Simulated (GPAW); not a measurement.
Wanted: an ASE script for a GPAW 26.7.0 run.

```yaml
Task: equation of state
Functional: PBEsol
Dispersion: D3(BJ)
Potentials_or_basis: PAW data sets generated in the run's folder for this functional
Cutoff: 600 eV
Basis: pw
k_mesh: 6 × 6 × 6
Occupations: fermi-dirac, width 0.05 eV
Spin: no spin polarisation
Maxiter: 150
Eos_scales: "[0.94, 0.96, 0.98, 1.0, 1.02, 1.04, 1.06]"
```

TlCl:

```xyz
2
Lattice="3.8340 0.0000 0.0000 0.0000 3.8340 0.0000 0.0000 0.0000 3.8340" Properties=species:S:1:pos:R:3 pbc="T T T"
Tl    0.0000    0.0000    0.0000
Cl    1.9170    1.9170    1.9170
```

The input as run:

run.py

```python
from ase.calculators.mixing import SumCalculator
from ase.eos import EquationOfState
from ase.io import Trajectory
from ase.spacegroup import crystal
from ase.units import GPa
from dftd3.ase import DFTD3
from gpaw import GPAW, PW, setup_paths

setup_paths.insert(0, '.')

# Tl 1a
# Cl 1b
atoms = crystal(['Tl', 'Cl'],
                basis=[[0.0, 0.0, 0.0],
                       [0.5, 0.5, 0.5]],
                spacegroup=221, setting=1,  # Pm-3m
                cellpar=[3.834, 3.834, 3.834, 90.0, 90.0, 90.0],
                primitive_cell=True)

traj = Trajectory('eos.traj', 'w')
volumes, energies = [], []
for x in [0.94, 0.96, 0.98, 1.0, 1.02, 1.04, 1.06]:
    a = atoms.copy()
    a.set_cell(atoms.cell * x**(1 / 3), scale_atoms=True)
    calc = GPAW(mode=PW(600),
                xc='PBEsol',
                kpts={'size': (6, 6, 6), 'gamma': True},
                occupations={'name': 'fermi-dirac', 'width': 0.05},
                nbands=19,
                convergence={'density': 1e-05, 'energy': 1e-05},
                maxiter=150,
                txt=f'eos-{x:.2f}.txt')
    a.calc = SumCalculator([calc, DFTD3(method='pbesol', damping='d3bj')])
    energies.append(a.get_potential_energy())
    volumes.append(a.get_volume())
    p = -a.get_stress()[:3].mean() / GPa
    calc.write(f'eos-{x:.2f}.gpw')
    traj.write(a)
    print(f'{x:.2f} {volumes[-1]:10.4f} A^3 {energies[-1]:14.6f} eV {p:9.3f} GPa', flush=True)

v0, e0, B = EquationOfState(volumes, energies, eos='birchmurnaghan').fit()
print(f'V0 = {v0:.4f} A^3, E0 = {e0:.6f} eV, B0 = {B / GPa:.2f} GPa')
```

Potentials or basis: PAW data sets generated in the run's folder for this functional, pw.

Command:

```bash
$ gpaw-setup -f PBEsol Cl Tl
$ OMP_NUM_THREADS=1 python run.py
```

Results of the run:

The equilibrium volume is 25.87 Å³/atom (rough: see the caveat). The bulk modulus is 75 GPa (rough).

Caveat: the energies scatter about the fit; the fit is doubtful: noisy points or a state that changes with volume; the minimum lies near or beyond the end of the volumes run.

Run time: 95 s on 1 thread of AMD EPYC 7R43 64-Core Processor (Zen 3), on a shared host, peak memory 0.28 GiB.
